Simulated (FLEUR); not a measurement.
# Cu (Fm-3m) in FLEUR: notebook, part 2 of 2

FLEUR MaX-R8.1 (patched build s14). The steps go on from the part before.

## 4. Equation of state, LDA exchange alone (X-alpha), 11.10 Å³/atom (volume scaled by 0.94)

Input file inp.xml:

```xml
<?xml version="1.0" encoding="UTF-8" standalone="no"?>
<fleurInput fleurInputVersion="0.39">
   <comment>
      Cu                                                                                                  
   </comment>
   <calculationSetup>
      <cutoffs Kmax="4.47" Gmax="13.9" GmaxXC="13.9" numbands="0"/>
      <scfLoop itmax="60" minDistance="0.00001" maxIterBroyd="15" imix="Anderson" alpha="0.05" precondParam="0.0" spinf="2.0" sdNocoIR="T"/>
      <coreElectrons ctail="T" frcor="F" kcrel="0" coretail_lmax="0"/>
      <xcFunctional name="x-a" relativisticCorrections="F"/>
      <magnetism jspins="1"/>
      <soc l_soc="F" theta="0.0" phi="0.0" spav="F"/>
      <expertModes spex="0" secvar="F"/>
      <geometryOptimization l_f="F" forcealpha="1.0" forcemix="BFGS" epsdisp="0.00001" epsforce="0.00001"/>
      <ldaU l_linMix="F" mixParam="0.05" spinf="1.0"/>
   </calculationSetup>
   <cell>
      <bzIntegration valenceElectrons="19.0" mode="hist" fermiSmearingEnergy="0.00183747">
         <kPointListSelection listName="default-1"/>
         <!-- k-points included here -->
         <xi:include xmlns:xi="http://www.w3.org/2001/XInclude" href="kpts.xml"> </xi:include>
      </bzIntegration>
      <!-- symmetry operations included here -->
      <xi:include xmlns:xi="http://www.w3.org/2001/XInclude" href="sym.xml"> </xi:include>
      <bulkLattice scale="0.9795861087">
         <bravaisMatrix>
            <row-1>    0.0000000000000000     3.4156799702145002     3.4156799702145002</row-1>
            <row-2>    3.4156799702145002     0.0000000000000000     3.4156799702145002</row-2>
            <row-3>    3.4156799702145002     3.4156799702145002     0.0000000000000000</row-3>
         </bravaisMatrix>
      </bulkLattice>
   </cell>
   <atomSpecies>
      <species name="Copper (Cu)" element="Cu" atomicNumber="29">
         <mtSphere radius="2.19" gridPoints="741" logIncrement="0.017"/>
         <atomicCutoffs lmax="9" lnonsphr="7"/>
         <electronConfig flipSpins="F">
            <coreConfig>(1s1/2) (2s1/2) (2p1/2) (2p3/2)</coreConfig>
            <valenceConfig>(3s1/2) (3p1/2) (3p3/2) (4s1/2) (3d3/2) (3d5/2)</valenceConfig>
            <stateOccupation state="(4s1/2)" spinUp="0.500000" spinDown="0.500000"/>
         </electronConfig>
         <energyParameters s="4" p="4" d="3" f="4"/>
         <lo type="SCLO" l="0" n="3" eDeriv="0"/>
         <lo type="SCLO" l="1" n="3" eDeriv="0"/>
         <lo type="SCLO" l="1" n="3" eDeriv="1"/>
         <lo type="SCLO" l="2" n="3" eDeriv="2"/>
         <lo type="SCLO" l="3" n="4" eDeriv="2"/>
      </species>
   </atomSpecies>
   <atomGroups>
      <atomGroup species="Copper (Cu)">
         <relPos label="                   1">.0000000000 .0000000000 .0000000000</relPos>
         <force calculate="T" relaxXYZ="TTT"/>
      </atomGroup>
   </atomGroups>
   <output dos="F" band="F" slice="F">
      <checks vchk="F" cdinf="F"/>
      <bandDOS minEnergy="-.5*Htr" maxEnergy="0.5*Htr" sigma="0.015" storeEVData="T"/>
      <vacuumDOS vacdos="F" integ="F" star="F" nstars="0" locx1="0.0" locy1="0.0" locx2="0.0" locy2="0.0" nstm="0" tworkf="0.0"/>
      <unfoldingBand unfoldBand="F" supercellX="1" supercellY="1" supercellZ="1"/>
      <plotting iplot="0" polar="F">
         <plot TwoD="T" vec1="  1.0  0.0  0.0" vec2="  0.0  1.0  0.0" vec3="  0.0  0.0  1.0" zero="  0.0  0.0  0.0" file="plot"/>
      </plotting>
      <chargeDensitySlicing numkpt="0" minEigenval="0.0" maxEigenval="0.0" nnne="0" pallst="F"/>
      <specialOutput eonly="F"/>
      <moessbauerParams electricFieldGradient="T" isomerShift="T" coreHyperfine="T" valenceHyperfine="T"/>
      <magneticCircularDichroism mcd="F" energyLo="-10.0" energyUp="0.0"/>
   </output>
  <!-- We include the file relax.xml here to enable relaxations (see documentation) -->
  <xi:include xmlns:xi="http://www.w3.org/2001/XInclude" href="relax.xml"> <xi:fallback/> </xi:include>
</fleurInput>
```

On the command line:

```console
> inpgen -f crystal.txt -profile fastHighL
> # inp.xml edited to the form shown
> fleur_MPI
```

It took 11 s on 1 thread of Intel Xeon Platinum 8488C (Sapphire Rapids), shared host; peak memory 0.08 GiB.

The run converged. Its results:

| Property | Result |
| --- | --- |
| Free energy | -44896.5162 eV |
| Band gap on the k mesh | none (metal or under the smearing width) |
| Valence electrons inside the program's atomic spheres | Cu 17.87 (radii Cu 2.19 bohr) |

## 5. Equation of state, LDA exchange alone (X-alpha), 11.34 Å³/atom (volume scaled by 0.96)

Edit inp.xml of step 4 so:

```diff
@@ -24,3 +24,3 @@
       <xi:include xmlns:xi="http://www.w3.org/2001/XInclude" href="sym.xml"> </xi:include>
-      <bulkLattice scale="0.9795861087">
+      <bulkLattice scale="0.9864848297">
          <bravaisMatrix>
```

On the command line:

```console
> inpgen -f crystal.txt -profile fastHighL
> # inp.xml edited to the form shown
> fleur_MPI
```

Run time: 11 s. Hardware: 1 thread of Intel Xeon Platinum 8488C (Sapphire Rapids), shared host; peak memory 0.08 GiB.

Results (log left out):

| Property | Result |
| --- | --- |
| Free energy | -44896.5215 eV |
| Band gap on the k mesh | none (metal or under the smearing width) |
| Valence electrons inside the program's atomic spheres | Cu 17.84 (radii Cu 2.19 bohr) |

## 6. Equation of state, LDA exchange alone (X-alpha), 11.81 Å³/atom

Edit inp.xml of step 5 so:

```diff
@@ -24,3 +24,3 @@
       <xi:include xmlns:xi="http://www.w3.org/2001/XInclude" href="sym.xml"> </xi:include>
-      <bulkLattice scale="0.9864848297">
+      <bulkLattice scale="1.0000000000">
          <bravaisMatrix>
```

Potentials or basis: all-electron, FLAPW.

On the command line:

```console
> inpgen -f crystal.txt -profile fastHighL
> # inp.xml edited to the form shown
> fleur_MPI
```

Wall time 10 s (1 thread of Intel Xeon Platinum 8488C (Sapphire Rapids), shared host); peak memory 0.09 GiB.

Results (log left out):

```
Free energy                                           : -44896.5168 eV
Band gap on the k mesh                                : none (metal or under the smearing width)
Valence electrons inside the program's atomic spheres : Cu 17.80 (radii Cu 2.19 bohr)
```

## 7. Equation of state, LDA exchange alone (X-alpha), 12.28 Å³/atom (volume scaled by 1.04)

Edit inp.xml of step 6 so:

```diff
@@ -24,3 +24,3 @@
       <xi:include xmlns:xi="http://www.w3.org/2001/XInclude" href="sym.xml"> </xi:include>
-      <bulkLattice scale="1.0000000000">
+      <bulkLattice scale="1.0131594038">
          <bravaisMatrix>
```

On the command line:

```console
> inpgen -f crystal.txt -profile fastHighL
> # inp.xml edited to the form shown
> fleur_MPI
```

Wall time 12 s (1 thread of Intel Xeon Platinum 8488C (Sapphire Rapids), shared host); peak memory 0.09 GiB.

The run converged. Its results:

- Free energy: -44896.4957 eV
- Band gap on the k mesh: none (metal or under the smearing width)
- Valence electrons inside the program's atomic spheres: Cu 17.76 (radii Cu 2.19 bohr)

## 8. Equation of state, LDA exchange alone (X-alpha), 12.52 Å³/atom (volume scaled by 1.06)

Edit inp.xml of step 7 so:

```diff
@@ -24,3 +24,3 @@
       <xi:include xmlns:xi="http://www.w3.org/2001/XInclude" href="sym.xml"> </xi:include>
-      <bulkLattice scale="1.0131594038">
+      <bulkLattice scale="1.0196128224">
          <bravaisMatrix>
```

On the command line:

```console
> inpgen -f crystal.txt -profile fastHighL
> # inp.xml edited to the form shown
> fleur_MPI
```

Run time: 15 s. Hardware: 1 thread of Intel Xeon Platinum 8488C (Sapphire Rapids), shared host; peak memory 0.09 GiB.

The run converged. Its results:

| Property | Result |
| --- | --- |
| Free energy | -44896.4801 eV |
| Band gap on the k mesh | none (metal or under the smearing width) |
| Valence electrons inside the program's atomic spheres | Cu 17.74 (radii Cu 2.19 bohr) |

## 9. Equation of state, LDA exchange alone (X-alpha)

Potentials or basis: all-electron, FLAPW.

No new run: the results of the series are fitted here.

What came out:

- Equilibrium volume: 11.45 Å³/atom
- Bulk modulus: 164 GPa
- Pressure derivative of the bulk modulus: 5.2 (rough: it moves with the points fitted)

Energy against volume, from the lowest point:
| volume (Å³/atom) | energy (meV/atom) |
| --- | --- |
| 11.102 | 5.32 |
| 11.338 | 0.00 |
| 11.810 | 4.67 |
| 12.283 | 25.84 |
| 12.519 | 41.39 |

Zero-point motion and thermal expansion aren't in these numbers.
